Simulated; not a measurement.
# CuPd (R-3m): single point with PBEsol

Aim: the single point of CuPd with PBEsol.

All numbers are computed with an electronic-structure code; they aren't measurements. Logs are shortened: lines on timing, memory, paths and dates and some standing lists are left out, and cuts for length are marked.

### 1 The cell of the first run

It takes space group R-3m (No. 166, trigonal). Conventional cell: a = 2.709 Å, b = 2.709 Å, c = 12.657 Å, α = 90.00°, β = 90.00°, γ = 120.00°. Pd (site symmetry -3m) has 6 Cu at 2.63 Å and 6 Pd at 2.71 Å as nearest neighbours. Around Cu (site symmetry -3m) lie 6 Pd at 2.63 Å and 6 Cu at 2.71 Å.

The cell comes from a database or a generator and needn't be the stable form of this composition.

### 2 Single point, PBEsol (strain_xy = 0)

input.yaml

```yaml
crystal:
  lattice:
    - [1.3545766024, 0.782065166, 4.2189548006]
    - [-1.3545766024, 0.782065166, 4.2189548006]
    - [0.0, -1.5641303321, 4.2189548006]
  atoms:
    - { symbol: Pd, position: [0.5, 0.5, 0.5] }
    - { symbol: Cu, position: [0.0, 0.0, 0.0] }
kpoints:
  mp_grid: { grid: [11, 11, 11] }
scf:
  occupations: { method: fermi_dirac, width: 0.05 }
hamiltonian:
  xc: pbesol
  pseudopotentials: { kind: all_electron, lapw: { basis_error: 0.001 } }
output:
  forces: true
  stress: true
  eigenvalues: true
```

Potentials or basis: all-electron LAPW, scalar-relativistic.

Started as:

```console
$ dft run input.yaml --threads 1 --pin off --max-ram 3072MiB --backend cpu --events-out ev --progress --plain --runs-dir out
```

What it wrote:

```text
Warning: RAYON_NUM_THREADS=1 ignored (pool sized by the plan → 1); use --threads N
LAPW: plane waves up to 8.669 Å⁻¹, error target 1.0e-3 eV per atom; small_component_spin mean_spin; Cu in spheres of 1.294 Å, 19 of its electrons in bands, Dirac shells []; Pd in spheres of 1.332 Å, 28 of its electrons in bands, Dirac shells [] (how accurate: hamiltonian.pseudopotentials.lapw.basis_error, Limitations)
Engine: dft, x86_64-unknown-linux-gnu
Pseudopotentials: kind: all_electron
Pseudopotential: Pd, LAPW, valence charge 28, lapw/all_electron/scalar/gaussian/Pd, Koelling and Harmon's equation, gaussian nucleus
Pseudopotential: Cu, LAPW, valence charge 19, lapw/all_electron/scalar/gaussian/Cu, Koelling and Harmon's equation, gaussian nucleus
Functional definition: PBEsol
  exchange = pbesol_x
  correlation = pbesol_c
Crystal: 2 atoms, lattice volume = 26.817 Å³
Basis set: ecut = 286.3569707651878 eV, 299 PW (Γ), FFT grids on a1−a3, a2−a3, a3, exchange–correlation at level 2
Bands: 29, of which v1, the nominal top of the filled ones, is band 24 counted from 1 (23 counted from 0)
Symmetry: 12 space group operations
Space group: R-3m (ITA 166), of the structure as read, at distance tolerance 3.0e-5 Å
k-points: 146 of 1331
Non-local potential: Pd, projectors of the file, none
Non-local potential: Cu, projectors of the file, none
Initial density: superposition of atomic densities (chi_scale 0.1, normalization cell, long waves kept (reshape's long-wave potential 0.00 eV rms))
Initial wavefunctions: plane waves of lowest kinetic energy (no species holds an atomic orbital)
Functional: x = pbesol(κ = 0.804, μ = 0.12345679012345678), c = pbesol(β = 0.046)
iter 1 solved again at ethr=4.61e-3 eV; its pass at ethr=1.00e-1 eV (dr2=2.17e0 eV) is discarded
SCF iter   1: F=—  HF=-182240.788650 eV  |F-HF|=—  |Δ(HF+E_count)|=         —  Δρ=7.12e-2  dr2=2.17e0  ethr=4.61e-3  ⟨swp⟩=2.0  Hψ=27750  notcnv=0
preconditioner: auto → Kerker (q_TF=auto, 2.996 Å⁻¹)  [metal: Δε(μ)=0.007 eV  Ē_g=11.196 eV  σ=0.050 eV  W_gap=0.04  n_scr=16 (ndim 8)  ℏωp=32.9 eV  f_vac=0.000  D(μ)=1.63/eV (n_scr^D=16)]
iter 2 solved again at ethr=3.88e-4 eV; its pass at ethr=4.61e-3 eV (dr2=1.82e-1 eV) is discarded
SCF iter   2: F=—  HF=-182239.641407 eV  |F-HF|=—  |Δ(HF+E_count)|=    1.15e0  Δρ=1.96e-2  dr2=1.83e-1  ethr=3.88e-4  ⟨swp⟩=2.0  Hψ=21312  notcnv=0
SCF iter   3: F=—  HF=-182238.598744 eV  |F-HF|=—  |Δ(HF+E_count)|=    1.04e0  Δρ=1.50e-2  dr2=7.86e-2  ethr=3.88e-4  ⟨swp⟩=2.5  Hψ=12189  notcnv=0
SCF iter   4: F=—  HF=-182238.609157 eV  |F-HF|=—  |Δ(HF+E_count)|=         —  Δρ=1.21e-2  dr2=1.07e-1  ethr=1.67e-4  ⟨swp⟩=2.0  Hψ=12442  notcnv=0
the basis was enlarged: its passes take 354.3 KiB over the memory plan, 1 of 1 planned eigensolver slots
SCF iter   5: F=—  HF=-182238.565637 eV  |F-HF|=—  |Δ(HF+E_count)|=   4.35e-2  Δρ=4.45e-3  dr2=8.97e-3  ethr=1.67e-4  ⟨swp⟩=2.0  Hψ=11821  notcnv=0
SCF iter   6: F=—  HF=-182238.567675 eV  |F-HF|=—  |Δ(HF+E_count)|=   2.04e-3  Δρ=3.40e-3  dr2=9.58e-3  ethr=1.91e-5  ⟨swp⟩=2.0  Hψ=12062  notcnv=0
SCF iter   7: F=—  HF=-182238.564454 eV  |F-HF|=—  |Δ(HF+E_count)|=   3.22e-3  Δρ=1.07e-3  dr2=1.02e-3  ethr=1.91e-5  ⟨swp⟩=2.0  Hψ=11546  notcnv=0
SCF iter   8: F=—  HF=-182238.564087 eV  |F-HF|=—  |Δ(HF+E_count)|=   3.67e-4  Δρ=2.58e-4  dr2=6.07e-5  ethr=2.18e-6  ⟨swp⟩=2.0  Hψ=12061  notcnv=0
SCF iter   9: F=—  HF=-182238.564064 eV  |F-HF|=—  |Δ(HF+E_count)|=   2.35e-5  Δρ=7.26e-5  dr2=4.98e-6  ethr=1.29e-7  ⟨swp⟩=2.0  Hψ=12061  notcnv=0
SCF iter  10: F=-182238.564062 eV  HF=-182238.564062 eV  |F-HF|=6.69e-8  |Δ(HF+E_count)|=   1.32e-6  Δρ=1.04e-5  dr2=3.32e-8  ethr=1.06e-8  ⟨swp⟩=2.0  Hψ=12061  notcnv=0
SCF 1 converged in 10 iterations: F = -182238.564062 eV  dr2 = 3.32e-8
SCF converged after 10 iterations
Free energy (F): -182238.564062 eV
Harris-Foulkes:  -182238.564062 eV  (|F-HF|=6.69e-8)
Internal energy: -182238.557883 eV  (E = F + TS)
E sigma→0 (E₀):  -182238.560972 eV
Entropy (-TS):   -0.006180 eV (-3.090 meV/atom)
Fermi energy:    18.787929 eV
--- Per-component energies (eV) ---
  E_band       = -3519.927827
  E_kinetic    = 188980.437682
  E_xc         = -5659.052326
  E_electrostatic = -365559.943238  (all electrons and nuclei)
  E_smearing   = -0.006180  (= −TS)
  E_closure    = 0.000000  (closes the sum)
  E_atoms      = -182229.607671  (free atoms, spherical and without spin; not in F)
  Σ components = -182238.564062   (vs F -182238.564062, Δ=0.00e0)
  Basis errors (estimates in eV, not in F): energy 2.3e-4 per atom: plane waves 2.0e-4 (1.0e-4 summed), levels above the bands 2.3e-100, relativity 1.3e-8, radial functions 3.0e-5, core shells 1.5e-7; eigenvalues (radial functions only) 3.1e-6; not estimated: angular momenta, meshes, grids; target (lapw.basis_error) 1.0e-3; muffin-tin radii Cu 1.294 Å, Pd 1.332 Å
--- Forces (eV/Å), atoms counted from 1 ---
  atom   1  Pd     0.00000000     0.00000000     0.00000000
  atom   2  Cu    -0.00000000     0.00000000    -0.00000000
  max |Σ_I F_I| component: 7.89e-31 eV/Å
--- Stress (GPa, compression-positive) ---
       -4.382818       0.000000       0.000000
       -0.000000      -4.382818      -0.000000
        0.000000      -0.000000      -3.324062
  P = ⅓ Tr σ = -4.0299 GPa (-40.299 kbar)
--- Band table (eV; the first three rows and the last of 146) ---
  k-point 0: bands = ["-305.6580", "-305.6580", "-305.6290", "-305.6216", "-305.6216", "-92.7916", "-65.3015", "-50.3513", "-50.2919", "-50.2919", "-31.0070", "-30.8773", "-30.8773", "10.7297", "13.6909", "15.7979", "15.7979", "16.2801", "16.2801", "16.4902", "17.3102", "17.3102", "18.3968", "18.3968", "19.4014", "25.2964", "35.9065", "38.3110", "38.3110"]
  k-point 1: bands = ["-305.6580", "-305.6580", "-305.6290", "-305.6216", "-305.6216", "-92.7913", "-65.2979", "-50.3509", "-50.2952", "-50.2927", "-31.0031", "-30.9076", "-30.8847", "10.9911", "13.8782", "15.6833", "15.9467", "16.1712", "16.3421", "16.5386", "17.2299", "17.3438", "17.5761", "18.3335", "20.4573", "25.3995", "35.6105", "36.7610", "37.7045"]
  k-point 2: bands = ["-305.6580", "-305.6580", "-305.6290", "-305.6216", "-305.6216", "-92.7904", "-65.2882", "-50.3498", "-50.3040", "-50.2950", "-30.9926", "-30.9884", "-30.9044", "11.7337", "14.3326", "15.4485", "15.8192", "16.2869", "16.5561", "16.6351", "16.7382", "17.1447", "17.4777", "18.1622", "21.9190", "25.8231", "32.4735", "36.2260", "36.5318"]
  k-point 145: bands = ["-305.6580", "-305.6580", "-305.6290", "-305.6216", "-305.6216", "-92.7913", "-65.2980", "-50.3504", "-50.2952", "-50.2927", "-31.0053", "-30.9076", "-30.8848", "12.8826", "13.1503", "15.6391", "15.8062", "16.2651", "16.3540", "16.6142", "16.6893", "17.0511", "17.2084", "17.8119", "18.0323", "32.5211", "34.7358", "35.9246", "37.4661"]
```

Wall time 84 s (1 thread of Intel Xeon at 2.50GHz (Skylake/Cascade Lake), shared host); peak memory 0.63 GiB.

Results:

```yaml
Free_energy: -182238.5641 eV
Pressure: -4.0 GPa
Band_gap_on_the_k_mesh: none (metal or under the smearing width)
```

Levels at points of the mesh, in eV from the Fermi level:
```
           k point  band 22  band 23  band 24  band 25  band 26  band 27
(0.00, 0.00, 0.00)    -1.48    -0.39    -0.39     0.61     6.51    17.12
```
